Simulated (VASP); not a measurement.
# FeSi2 (Linzhiite) (P4/mmm) in VASP: notebook

The runs below take FeSi2 (Linzhiite) through single point, with PBEsol, PBE.

Program: VASP 6.6.1. These are calculated values, not measurements. Logs are shortened: lines on timing, memory, paths and dates and some standing lists are left out, and cuts for length are marked.

## (1) The structure

Symmetry: P4/mmm, No. 123, tetragonal system. Conventional cell: a = 2.684 Å, b = 2.684 Å, c = 5.128 Å, α = 90.00°, β = 90.00°, γ = 90.00°. Fe (site symmetry 4/mmm) is surrounded by 8 Si at 2.35 Å and 4 Fe at 2.68 Å. Si (site symmetry 4mm) is surrounded by 4 Fe at 2.35 Å and 5 Si at 2.36 to 2.68 Å.

## (2) Single point, PBEsol, collinear spin, ferromagnetic start

INCAR reads:

```
SYSTEM = FeSi2
  PREC = Accurate
  ENCUT = 520
  EDIFF = 1E-7
  ISMEAR = -1
  SIGMA = 0.05
  LREAL = .False.
  LASPH = .True.
  NELM = 100
  ALGO = Normal
  ISIF = 2
  LWAVE = .False.
  LCHARG = .True.
  ISPIN = 2
  MAGMOM = 3 0 0
  LORBIT = 11
  LMAXMIX = 4
  GGA = PS
  LELF = .True.
  LVHAR = .True.
  NBANDS = 19
```

KPOINTS reads:

```
regular mesh
0
Gamma
  10 10 5
  0 0 0
```

POSCAR reads:

```
FeSi2
1.0
    2.6840000000      0.0000000000      0.0000000000
    0.0000000000      2.6840000000      0.0000000000
    0.0000000000      0.0000000000      5.1280000000
Fe Si
1 2
Direct
    0.0000000000      0.0000000000      0.0000000000
    0.5000000000      0.5000000000      0.7300000000
    0.5000000000      0.5000000000      0.2700000000
```

Potentials or basis: VASP PAW PBE potentials, release 64 (Fe, Si).

On the command line:

```console
> cat potpaw_PBE.64/Fe/POTCAR potpaw_PBE.64/Si/POTCAR > POTCAR
> mpirun -np 1 vasp_std > vasp.out
```

OUTCAR:

```text
SYSTEM = FeSi2
   PREC = Accurate
   ENCUT = 520
   EDIFF = 1E-7
   ISMEAR = -1
   LREAL = .False.
   LASPH = .True.
   NELM = 100
   ISIF = 2
   ISPIN = 2
   LORBIT = 11
   GGA = PS

 ion  position               nearest neighbor table
   1  0.000  0.000  0.000-   2 2.35   3 2.35   2 2.35   3 2.35   2 2.35   3 2.35   2 2.35   3 2.35

   2  0.500  0.500  0.730-   1 2.35   1 2.35   1 2.35   1 2.35   3 2.36   3 2.77
   3  0.500  0.500  0.270-   1 2.35   1 2.35   1 2.35   1 2.35   2 2.36   2 2.77

  LATTYP: Found a simple tetragonal cell.
 ALAT       =     2.6840000000
 C/A-ratio  =     1.9105812221

  Lattice vectors:

 A1 = (   2.6840000000,   0.0000000000,   0.0000000000)
 A2 = (   0.0000000000,   2.6840000000,   0.0000000000)
 A3 = (   0.0000000000,   0.0000000000,   5.1280000000)

Analysis of symmetry for initial positions (statically):
=====================================================================
 Subroutine PRICEL returns:
 Original cell was already a primitive cell.

 Routine SETGRP: Setting up the symmetry group for a
 simple tetragonal supercell.

 Subroutine GETGRP returns: Found 16 space group operations
 (whereof 16 operations were pure point group operations)
 out of a pool of 16 trial point group operations.

The static configuration has the point symmetry D_4h.

Analysis of symmetry for dynamics (positions and initial velocities):
=====================================================================
 Subroutine PRICEL returns:
 Original cell was already a primitive cell.

 Routine SETGRP: Setting up the symmetry group for a
 simple tetragonal supercell.

 Subroutine GETGRP returns: Found 16 space group operations
 (whereof 16 operations were pure point group operations)
 out of a pool of 16 trial point group operations.

The dynamic configuration has the point symmetry D_4h.

Analysis of structural, dynamic, and magnetic symmetry:
=====================================================================
 Subroutine PRICEL returns:
 Original cell was already a primitive cell.

 Routine SETGRP: Setting up the symmetry group for a
 simple tetragonal supercell.

 Subroutine GETGRP returns: Found 16 space group operations
 (whereof 16 operations were pure point group operations)
 out of a pool of 16 trial point group operations.

The overall configuration has the point symmetry D_4h.

 Subroutine INISYM returns: Found 16 space group operations
 (whereof 16 operations are pure point group operations),
 and found     1 'primitive' translations

----------------------------------------------------------------------------------------

                                     Primitive cell

  volume of cell :      36.9414

  direct lattice vectors                    reciprocal lattice vectors
     2.684000000  0.000000000  0.000000000     0.372578241  0.000000000  0.000000000
     0.000000000  2.684000000  0.000000000     0.000000000  0.372578241  0.000000000
     0.000000000  0.000000000  5.128000000     0.000000000  0.000000000  0.195007800

  length of vectors
     2.684000000  2.684000000  5.128000000     0.372578241  0.372578241  0.195007800

  position of ions in fractional coordinates (direct lattice)
     0.000000000  0.000000000  0.000000000
     0.500000000  0.500000000  0.730000000
     0.500000000  0.500000000  0.270000000

  ion indices of the primitive-cell ions
   primitive index   ion index
                 1           1
                 2           2
                 3           3

----------------------------------------------------------------------------------------

 KPOINTS: regular mesh

Automatic generation of k-mesh.
 Grid dimensions read from file:
 generate k-points for:   10   10    5

 Generating k-lattice:

  Cartesian coordinates                     Fractional coordinates (reciprocal lattice)
     0.037257824  0.000000000  0.000000000     0.100000000  0.000000000  0.000000000
     0.000000000  0.037257824  0.000000000     0.000000000  0.100000000  0.000000000
     0.000000000  0.000000000  0.039001560     0.000000000  0.000000000  0.200000000

  Length of vectors
     0.037257824  0.037257824  0.039001560

  Shift w.r.t. Gamma in fractional coordinates (k-lattice)
     0.000000000  0.000000000  0.000000000

 Subroutine IBZKPT returns following result:
 ===========================================

 Found     63 irreducible k-points:

 Following reciprocal coordinates:
            Coordinates               Weight
  0.000000  0.000000  0.000000      1.000000
  0.100000  0.000000  0.000000      4.000000
  0.200000  0.000000  0.000000      4.000000
  0.300000  0.000000  0.000000      4.000000
  0.400000  0.000000  0.000000      4.000000
  0.500000  0.000000  0.000000      2.000000
[... 16 lines left out ...]
  0.100000  0.000000  0.200000      8.000000
  0.200000  0.000000  0.200000      8.000000
 [... further k-points ...]
[... 31 lines left out ...]
   EMIN   =  10.00;   EMAX   =-10.00  energy-range for DOS
   EFERMI =   0.00;   METHOD = LEGACY
   ISMEAR =    -1;   SIGMA  =   0.05  broadening in eV -4-tet -1-fermi 0-gaus
   EFERMI_NEDOS =   21; number of points for ismear=-14 and -15
   IALGO  =     38    algorithm
   IMIX   =      4    mixing-type and parameters
     AMIX     =   0.40;   BMIX     =  1.00
     AMIX_MAG =   1.60;   BMIX_MAG =  1.00
  volume/ion in A,a.u.               =      12.31        83.10
  Fermi-wavevector in a.u.,A,eV,Ry     =   1.238636  2.340683 20.874330  1.534220
  Thomas-Fermi vector in A             =   2.373153
   LORBIT       =     11    0 simple, 1 ext, 2 COOP (PROOUT), +10 PAW based schemes
   GGA     = PS    functional components
   LHFCALC =     F    Hartree Fock is set to
   AEXX    =    0.0000 exact exchange contribution
   IVDW    =     0    specifies the selected vdW correction
   LEPSILON=     F    determine dielectric tensor
   LRPA    =     F    only Hartree local field effects (RPA)
 spin polarized calculation
  energy-cutoff  :      520.00
  volume of cell :       36.94
 maximum number of plane-waves:      1012
 NGX is ok and might be reduce to    20
   NGX =  9   NGY =  9   NGZ = 19

 number of electron      16.0000000 magnetization      -0.0085591

 number of electron      16.0000000 magnetization       0.0002333

 Free energy of the ion-electron system (eV)
  ---------------------------------------------------
  ext. energy  EPLUGINS =         0.00000000
  ---------------------------------------------------
  free energy    TOTEN  =       -21.95376858 eV

  energy without entropy =      -21.94381242  energy(sigma->0) =      -21.94879050

 E-fermi :   9.9217     XC(G=0): -12.0758

 val. band max:        9.9076285019   @ k =   0.5000   0.4000   0.2000
 cond. band min:       9.9358377771   @ k =   0.5000   0.4000   0.0000
 fundamental gap:      0.0282092752
 Fermi energy:         9.9216657194

 spin component 1

 k-point     1 :       0.0000    0.0000    0.0000
  band No.  band energies     occupation
      1      -4.0358      1.00000
      2       0.7226      1.00000
      3       1.9437      1.00000
      4       6.3087      1.00000
      5       8.2691      1.00000
      6       8.3996      1.00000
[... 11 lines left out ...]
     18      21.3199      0.00000
     19      23.8674      0.00000
[... 489 lines left out ...]
      3       4.0773      1.00000
      4       6.1002      1.00000
      5       7.5408      1.00000
      6       8.1620      1.00000
[... 11 lines left out ...]
     18      23.5157      0.00000
     19      26.3832      0.00000

 [... further k-points ...]

 spin component 2

 k-point     1 :       0.0000    0.0000    0.0000
  band No.  band energies     occupation
      1      -4.0358      1.00000
      2       0.7226      1.00000
      3       1.9437      1.00000
      4       6.3091      1.00000
      5       8.2693      1.00000
      6       8.3998      1.00000
[... 11 lines left out ...]
     18      21.3199      0.00000
     19      23.8674      0.00000
[... 489 lines left out ...]
      3       4.0773      1.00000
      4       6.1004      1.00000
      5       7.5409      1.00000
      6       8.1622      1.00000
[... 11 lines left out ...]
     18      23.5157      0.00000
     19      26.3821      0.00000

 [... further k-points ...]

------------------------ aborting loop because EDIFF is reached ----------------------------------------

  FORCE on cell =-STRESS in cart. coord.  units (eV):
  Direction    XX          YY          ZZ          XY          YZ          ZX
  --------------------------------------------------------------------------------------
  -------------------------------------------------------------------------------------
  Total       -0.1343376     -0.1343376     -0.5286278      0.0000000      0.0000000      0.0000000
  in kB       -5.8263321     -5.8263321    -22.9270165      0.0000000      0.0000000      0.0000000
  external PRESSURE =     -11.5265602 kB  Pullay stress =       0.0000000 kB

 VOLUME and BASIS-vectors are now :
 -----------------------------------------------------------------------------
  energy-cutoff  :      520.00
  volume of cell :       36.94
      direct lattice vectors                 reciprocal lattice vectors
     2.684000000  0.000000000  0.000000000     0.372578241  0.000000000  0.000000000
     0.000000000  2.684000000  0.000000000     0.000000000  0.372578241  0.000000000
     0.000000000  0.000000000  5.128000000     0.000000000  0.000000000  0.195007800

 POSITION                                       TOTAL-FORCE (eV/Angst)
 -----------------------------------------------------------------------------------
      0.00000      0.00000      0.00000        -0.000000      0.000000      0.000000
      1.34200      1.34200      3.74344         0.000000     -0.000000     -0.272042
      1.34200      1.34200      1.38456        -0.000000     -0.000000      0.272042
 -----------------------------------------------------------------------------------
    total drift:                                0.000000      0.000000      0.000000

  FREE ENERGIE OF THE ION-ELECTRON SYSTEM (eV)
  ---------------------------------------------------
  free  energy   TOTEN  =       -21.9537685820 eV

  energy  without entropy=      -21.9438124195  energy(sigma->0) =      -21.94879050

 total charge

# of ion       s       p       d       tot
------------------------------------------
    1        0.468   0.705   6.708   7.882
    2        0.733   0.893   0.000   1.626
    3        0.733   0.893   0.000   1.626
--------------------------------------------------
tot          1.934   2.490   6.708  11.133

 magnetization (x)

# of ion       s       p       d       tot
------------------------------------------
    1       -0.000  -0.000   0.000   0.000
    2       -0.000  -0.000   0.000  -0.000
    3       -0.000  -0.000   0.000  -0.000
--------------------------------------------------
tot         -0.000  -0.000   0.000   0.000
```

Wall time 49 s (1 thread of Intel Xeon 6975P-C (Granite Rapids), shared host); peak memory 0.2 GiB.

What came out:

| Item | Value |
| --- | --- |
| Free energy | -21.9538 eV |
| Pressure | -1.2 GPa |
| Largest force | 0.272 eV/Å |
| Band gap on the k mesh | none (metal or under the smearing width) |
| Net moment | 0.00 μB per cell |
| Valence electrons inside the program's atomic spheres | Fe 7.88; Si 1.63 |

Forces on the atoms (eV/Å):
```
Fe   0.000  0.000  0.000
Si   0.000  0.000 -0.272
Si   0.000  0.000  0.272
```

Stress tensor (GPa, compression positive):
```
-0.58  0.00  0.00
 0.00 -0.58  0.00
 0.00  0.00 -2.29
```

Caveat: the starting moments collapsed, and a magnetic state may lie lower; the PAW data sets were made with another functional, which shifts forces and pressure a little.

## (3) Single point, PBEsol, collinear spin, ferromagnetic start (atoms moved at random, drawn with an rms of 0.05 Å)

INCAR is that of step 2.

KPOINTS is that of step 2.

POSCAR reads:

```
FeSi2
1.0
    2.6840000000      0.0000000000      0.0000000000
    0.0000000000      2.6840000000      0.0000000000
    0.0000000000      0.0000000000      5.1280000000
Fe Si
1 2
Direct
   -0.0165630000     -0.0093490000     -0.0041490000
    0.5145680000      0.5086400000      0.7333640000
    0.4894970000      0.4897680000      0.2676630000
```

Potentials or basis: VASP PAW PBE potentials, release 64 (Fe, Si).

On the command line:

```console
> cat potpaw_PBE.64/Fe/POTCAR potpaw_PBE.64/Si/POTCAR > POTCAR
> mpirun -np 1 vasp_std > vasp.out
```

It took 3 min on 1 thread of Intel Xeon 6975P-C (Granite Rapids), shared host; peak memory 0.36 GiB.

The run converged. Its results:

```yaml
Free_energy: -21.9084 eV
Pressure: 0.0 GPa
Largest_force: 1.124 eV/Å
Band_gap_on_the_k_mesh: none (metal or under the smearing width)
Net_moment: 0.00 μB per cell
Valence_electrons_inside_the_program's_atomic_spheres: Fe 7.92; Si 1.63, 1.62
```

Forces in eV/Å, atoms in the order of the input:
```
Fe   0.502  0.245  0.422
Si  -0.477 -0.288 -0.977
Si  -0.026  0.043  0.555
```

Stress tensor (GPa, compression positive):
```
 0.71  0.38  1.79
 0.38  0.82  1.31
 1.79  1.31 -1.62
```

Levels at points of the mesh, in eV from the Fermi level:
Spin up:
```
           k point  band 4  band 5  band 6  band 7  band 8  band 9  band 10  band 11  band 12  band 13
(0.00, 0.00, 0.00)   -3.69   -1.68   -1.57   -1.54   -0.70    4.58     4.60     6.45     7.24     8.06
(0.50, 0.00, 0.00)   -4.41   -3.84   -3.21   -2.18   -1.15    0.11     1.43     2.32     7.97     8.71
(0.00, 0.50, 0.00)   -4.41   -3.84   -3.22   -2.17   -1.14    0.11     1.42     2.31     7.95     8.71
(0.50, 0.50, 0.00)   -4.44   -4.44   -3.05   -2.26    0.12    0.46     2.59     3.01     3.03     3.38
```
Spin down:
```tsv
k point	band 4	band 5	band 6	band 7	band 8	band 9	band 10	band 11	band 12	band 13
(0.00, 0.00, 0.00)	-3.69	-1.68	-1.57	-1.54	-0.70	4.58	4.60	6.45	7.24	8.06
(0.50, 0.00, 0.00)	-4.41	-3.84	-3.21	-2.18	-1.15	0.11	1.43	2.32	7.97	8.71
(0.00, 0.50, 0.00)	-4.41	-3.84	-3.22	-2.17	-1.14	0.11	1.42	2.31	7.95	8.71
(0.50, 0.50, 0.00)	-4.44	-4.44	-3.05	-2.25	0.12	0.46	2.59	3.01	3.03	3.38
```

Caveat: the starting moments collapsed, and a magnetic state may lie lower; the PAW data sets were made with another functional, which shifts forces and pressure a little.

## (4) Single point, PBE, collinear spin, ferromagnetic start

INCAR reads:

```
PREC     = Accurate       # precision mode
ENCUT    = 520            # plane-wave cutoff, eV
EDIFF    = 1E-7           # SCF threshold, eV
ISMEAR   = -1             # smearing method
SIGMA    = 0.05           # smearing width, eV
LREAL    = F              # projectors in reciprocal space
LASPH    = T              # aspherical terms in the spheres
NELM     = 100            # most SCF steps
ALGO     = Normal         # electronic algorithm
ISIF     = 2              # what is computed and relaxed
LWAVE    = F              # write WAVECAR
LCHARG   = F              # write CHGCAR
ISPIN    = 2              # spin polarisation
MAGMOM   = 3 0 0          # initial moments
LORBIT   = 11             # projections on sites
LMAXMIX  = 4              # l up to which the mixer works
GGA      = PE             # functional
NBANDS   = 19             # bands
```

KPOINTS reads:

```
regular mesh
0
Gamma
  10 10 5
```

POSCAR reads:

```
FeSi2
1.0
    2.6840000000      0.0000000000      0.0000000000
    0.0000000000      2.6840000000      0.0000000000
    0.0000000000      0.0000000000      5.1280000000
Fe Si
1 2
Direct
    0.0000000000      0.0000000000      0.0000000000
    0.5000000000      0.5000000000      0.7300000000
    0.5000000000      0.5000000000      0.2700000000
```

On the command line:

```console
> cat potpaw_PBE.64/Fe/POTCAR potpaw_PBE.64/Si/POTCAR > POTCAR
> mpirun -np 1 vasp_std > vasp.out
```

Wall time 90 s (1 thread of Intel Xeon Platinum 8488C (Sapphire Rapids), shared host); peak memory 0.2 GiB.

The run converged. Its results:

| Property | Result |
| --- | --- |
| Free energy | -20.2434 eV |
| Pressure | 3.7 GPa |
| Largest force | 0.479 eV/Å |
| Band gap on the k mesh | none (metal or under the smearing width) |
| Net moment | 0.09 μB per cell |
| Site moments | Fe +0.09; Si -0.00 μB |
| Valence electrons inside the program's atomic spheres | Fe 7.86; Si 1.63 |

Forces in eV/Å, atoms in the order of the input:
```
Fe   0.000  0.000  0.000
Si   0.000  0.000 -0.479
Si   0.000  0.000  0.479
```

Stress tensor (GPa, compression positive):
```
4.52 0.00 0.00
0.00 4.52 0.00
0.00 0.00 2.15
```

Levels at points of the mesh, in eV from the Fermi level:
Spin up:
| k point | band 6 | band 7 | band 8 | band 9 | band 10 | band 11 |
| --- | --- | --- | --- | --- | --- | --- |
| (0.00, 0.00, 0.00) | -1.56 | -1.56 | -0.72 | 4.57 | 4.57 | 6.46 |
| (0.50, 0.00, 0.00) | -3.21 | -2.15 | -1.15 | 0.05 | 1.39 | 2.28 |
| (0.50, 0.50, 0.00) | -3.25 | -2.27 | 0.06 | 0.42 | 2.59 | 3.00 |
Spin down:
| k point | band 5 | band 6 | band 7 | band 8 | band 9 | band 10 | band 11 | band 12 |
| --- | --- | --- | --- | --- | --- | --- | --- | --- |
| (0.00, 0.00, 0.00) | -1.61 | -1.51 | -1.51 | -0.67 | 4.56 | 4.56 | 6.46 | 7.18 |
| (0.50, 0.00, 0.00) | -3.85 | -3.11 | -2.11 | -1.09 | 0.18 | 1.43 | 2.37 | 7.90 |
| (0.50, 0.50, 0.00) | -4.46 | -3.24 | -2.20 | 0.28 | 0.41 | 2.64 | 3.02 | 3.02 |

## (5) Single point, PBE, collinear spin, ferromagnetic start (atoms moved at random, drawn with an rms of 0.05 Å)

INCAR reads:

```
PREC = Accurate
ENCUT = 520
EDIFF = 1E-7
ISMEAR = -1
SIGMA = 0.05
LREAL = F
LASPH = T
NELM = 100
ALGO = Normal
ISIF = 2
LWAVE = F
LCHARG = T
ISPIN = 2
MAGMOM = 3 0 0
LORBIT = 11
LMAXMIX = 4
GGA = PE
LELF = T
LVHAR = T
NBANDS = 19
```

KPOINTS is that of step 4.

POSCAR reads:

```
FeSi2
1.0
    2.6840000000      0.0000000000      0.0000000000
    0.0000000000      2.6840000000      0.0000000000
    0.0000000000      0.0000000000      5.1280000000
Fe Si
1 2
Direct
   -0.0165630000     -0.0093490000     -0.0041490000
    0.5145680000      0.5086400000      0.7333640000
    0.4894970000      0.4897680000      0.2676630000
```

On the command line:

```console
> cat potpaw_PBE.64/Fe/POTCAR potpaw_PBE.64/Si/POTCAR > POTCAR
> mpirun -np 1 vasp_std > vasp.out
```

Wall time 6 min (1 thread of Intel Xeon Platinum 8488C (Sapphire Rapids), shared host); peak memory 0.36 GiB.

The run converged. Its results:

```
Free energy                                           : -20.1911 eV
Pressure                                              : 4.8 GPa
Largest force                                         : 1.318 eV/Å
Band gap on the k mesh                                : none (metal or under the smearing width)
Net moment                                            : 0.00 μB per cell
Valence electrons inside the program's atomic spheres : Fe 7.90; Si 1.63, 1.62
```

Forces in eV/Å, atoms in the order of the input:
```
Fe   0.512  0.250  0.428
Si  -0.487 -0.295 -1.189
Si  -0.025  0.045  0.761
```

Stress tensor (GPa, compression positive):
```
5.82 0.38 1.81
0.38 5.93 1.33
1.81 1.33 2.77
```

Levels at points of the mesh, in eV from the Fermi level:
Spin up:
```csv
k point,band 6,band 7,band 8,band 9,band 10,band 11
"(0.00, 0.00, 0.00)",-1.59,-1.56,-0.75,4.56,4.57,6.43
"(0.50, 0.00, 0.00)",-3.19,-2.22,-1.17,0.11,1.39,2.34
"(0.00, 0.50, 0.00)",-3.20,-2.21,-1.16,0.11,1.38,2.34
"(0.50, 0.50, 0.00)",-3.11,-2.24,0.13,0.41,2.60,3.01
```
Spin down:
| k point | band 5 | band 6 | band 7 | band 8 | band 9 | band 10 | band 11 | band 12 |
| --- | --- | --- | --- | --- | --- | --- | --- | --- |
| (0.00, 0.00, 0.00) | -1.69 | -1.59 | -1.56 | -0.75 | 4.56 | 4.57 | 6.43 | 7.22 |
| (0.50, 0.00, 0.00) | -3.87 | -3.19 | -2.22 | -1.17 | 0.11 | 1.39 | 2.34 | 7.91 |
| (0.00, 0.50, 0.00) | -3.87 | -3.20 | -2.21 | -1.16 | 0.11 | 1.38 | 2.34 | 7.89 |
| (0.50, 0.50, 0.00) | -4.46 | -3.11 | -2.24 | 0.12 | 0.41 | 2.60 | 3.01 | 3.04 |

Caveat: the starting moments collapsed, and a magnetic state may lie lower.
